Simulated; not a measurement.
# Field gradients at the nuclei in Ba4HfO6

The cell is a Materials Project structure (computed, not necessarily an observed phase), atoms as given.

```yaml
crystal:
  lattice:
    - [5.26321, 3.03871, 4.35167]
    - [-5.26321, 3.03871, 4.35167]
    - [0.00000, -6.07743, 4.35167]
  atoms:
    - { symbol: Ba, position: [0.11436, 0.38564, 0.75000] }
    - { symbol: Ba, position: [0.25000, 0.88564, 0.61436] }
    - { symbol: Ba, position: [0.61436, 0.25000, 0.88564] }
    - { symbol: Ba, position: [0.25000, 0.25000, 0.25000] }
    - { symbol: Ba, position: [0.75000, 0.75000, 0.75000] }
    - { symbol: Ba, position: [0.38564, 0.75000, 0.11436] }
    - { symbol: Ba, position: [0.75000, 0.11436, 0.38564] }
    - { symbol: Ba, position: [0.88564, 0.61436, 0.25000] }
    - { symbol: Hf, position: [0.50000, 0.50000, 0.50000] }
    - { symbol: Hf, position: [0.00000, 0.00000, 0.00000] }
    - { symbol: O, position: [0.05759, 0.72997, 0.92674] }
    - { symbol: O, position: [0.27003, 0.07326, 0.94241] }
    - { symbol: O, position: [0.44241, 0.57326, 0.77003] }
    - { symbol: O, position: [0.07326, 0.94241, 0.27003] }
    - { symbol: O, position: [0.22997, 0.55759, 0.42674] }
    - { symbol: O, position: [0.42674, 0.22997, 0.55759] }
    - { symbol: O, position: [0.57326, 0.77003, 0.44241] }
    - { symbol: O, position: [0.77003, 0.44241, 0.57326] }
    - { symbol: O, position: [0.92674, 0.05759, 0.72997] }
    - { symbol: O, position: [0.55759, 0.42674, 0.22997] }
    - { symbol: O, position: [0.72997, 0.92674, 0.05759] }
    - { symbol: O, position: [0.94241, 0.27003, 0.07326] }
```

Atoms are numbered from 1 in the order listed; like atoms form one site, named after its first atom.

Method: Kohn–Sham DFT, PBE, plane waves and PAW, scalar-relativistic, 420 eV cutoff, Γ-centred 3×3×3 k-points, Fermi–Dirac smearing 0.02 eV.

V_zz is the principal component of the electric field gradient with the largest magnitude, η = (V_xx − V_yy)/V_zz and C_Q = eQV_zz/h. Directions are in the Cartesian axes of the cell vectors above, for the atom listed; none is given where the gradient is under 0.02 or η is above 0.95.

Problem. Which values are expected at the nuclei?

Solution. 

```tsv
site	first atom	first shell	V_zz (10²¹ V/m²)	η	direction of V_zz (x, y, z)
Ba1	1	8 O at 2.84–2.97 Å	-13.64	0.22	0.00 0.85 0.53
Ba4	4	6 O at 2.66 Å	-35.7	0.00	0.00 0.00 1.00
Hf	9	6 O at 2.14 Å	-1.05	0.00	0.00 0.00 1.00
O	11	1 Hf at 2.14 Å; also 5 Ba at 2.66–2.97 Å	-1.01	0.58	0.86 0.18 0.48
```

An axis of threefold or higher order runs through Ba4 and Hf, so V_zz lies along it and η is zero.

Without spin–orbit coupling the gradients at and beside Hf can be off by some per cent, at some sites by more.

Time and hardware: the run behind this (22 atoms in its input) needed 35 s of wall time on one thread of Arm Neoverse V2. The command was `dft run input.yaml --threads 1 --pin off --max-ram 2560MiB --backend cpu --events-out ev --progress --plain --runs-dir out`. The host was shared, so the time is rough. The program was a development build.
